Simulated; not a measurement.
Zn: the effect of target pressure

The system is Zn.

```
CELL_PARAMETERS angstrom
0.00000 1.96478 1.96478
1.96478 0.00000 1.96478
1.96478 1.96478 0.00000
ATOMIC_POSITIONS crystal
Zn 0.00000 0.00000 0.00000
```

This isn't the form of Zn at room conditions, which is hcp.

Alike in all runs:

* Program: an electronic-structure code
* Task: relaxation of cell and atoms
* Functional: PBEsol
* Potentials or basis: built-in PAW
* Cutoff: 420 eV (not typed: the program's choice for these potentials)
* k mesh: 12 × 12 × 12
* Occupations: fermi-dirac, width 0.05 eV
* Spin: no spin polarisation

Each run relaxes the cell or the atoms first.

```tsv
target pressure	relaxed volume (Å³/atom)
0 GPa	14.10
2 GPa	13.79
5 GPa	?
10 GPa	12.89
20 GPa	12.12
30 GPa	11.54
```

Q: What does the run with target pressure 5 GPa give?

A: Relaxed volume 13.40 Å³/atom.

Worked out: In Murnaghan's law V^(-B') rises as a straight line in P. The other rows fit best with B' = 4.7, V0 = 14.09 Å³/atom and B0 = 91 GPa, which gives 13.42 Å³/atom at 5 GPa, against the run's 13.40.

Caveats: the plane-wave basis is chosen anew once the cell has moved, so the energies of steps on either side of that aren't comparable; the PAW data sets come from PBE, with cores solved anew for the run's functional, which leaves a small shift of forces and pressure; the volume moved by over 15 % (some runs).

Cost: 6 timed runs behind this (PBEsol cell relaxation) needed 3.5 to 4.7 s of wall time each (median 4 s), on 2 threads of Arm Neoverse V1. Launch command: `dft run input.yaml --threads 2 --pin off --max-ram 5632MiB --backend cpu --events-out ev --progress --plain --runs-dir out`. The hosts were shared, so the times are rough. The program was a development build.
